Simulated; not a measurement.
**Ga2AsP: how the plane-wave cutoff moves the results**

These are results of DFT PBE, scalar-relativistic, plane waves, PAW, not measurements.

```cif
data_structure
_symmetry_space_group_name_H-M 'P 1'
_symmetry_Int_Tables_number 1
_cell_length_a 6.9145
_cell_length_b 6.8657
_cell_length_c 6.7660
_cell_angle_alpha 33.602
_cell_angle_beta 33.451
_cell_angle_gamma 32.706
_cell_volume 85.95
loop_
_atom_site_label
_atom_site_type_symbol
_atom_site_fract_x
_atom_site_fract_y
_atom_site_fract_z
_atom_site_occupancy
Ga1 Ga 0.99846 0.95261 0.02427 1
Ga2 Ga 0.51049 0.54916 0.43803 1
P1 P 0.61810 0.63091 0.63334 1
As1 As 0.11737 0.12875 0.12552 1
```

- Γ-centred k-mesh: 8×8×8
- occupation rule: Gaussian smearing, 0.02 eV
- spin treatment: unpolarised
- valence charge of the PAW sets: Ga 13, P 5, As 15

The atoms are held and the plane-wave cutoff is swept. Energies are extrapolated to zero smearing and count from the reference run, 600 eV. The cell was strained and its atoms displaced at random, so that forces don't vanish. Pressure is positive in compression and holds a correction for the finite cutoff (Pulay stress).

Times are rough; the reference took 28 s on 1 thread of AMD EPYC 9R45 96-Core Processor (Zen 5), on a shared host, peak memory 1.1 GiB.

Question: Tried: 200, 250, 300, 350, 420, 600 eV. From which plane-wave cutoff on does the energy per atom stay within 100, 10 and 1 meV of the reference?

Answer: 300 for 100 meV, 350 for 10 meV, none but the reference for 1 meV. The reference itself isn't shown to be converged. At 350 eV, where the energy is within 10 meV, force components already agree to within 0.004 eV/Å, where the largest force is 2.464 eV/Å.

```csv
cutoff (eV),ΔE (meV/atom),P (GPa),largest change of a force component (eV/Å),gap on mesh (eV),plane waves at Γ,wall time (s)
200,5421,5.32,0.231,0.526,559,7.2
250,847,5.24,0.096,0.506,753,9.2
300,85.2,4.64,0.014,0.485,1037,11
350,7.32,4.59,0.004,0.478,1267,12
420,1.10,4.56,0.000,0.477,1703,16
600,0.00,4.56,0.000,0.477,2867,28
```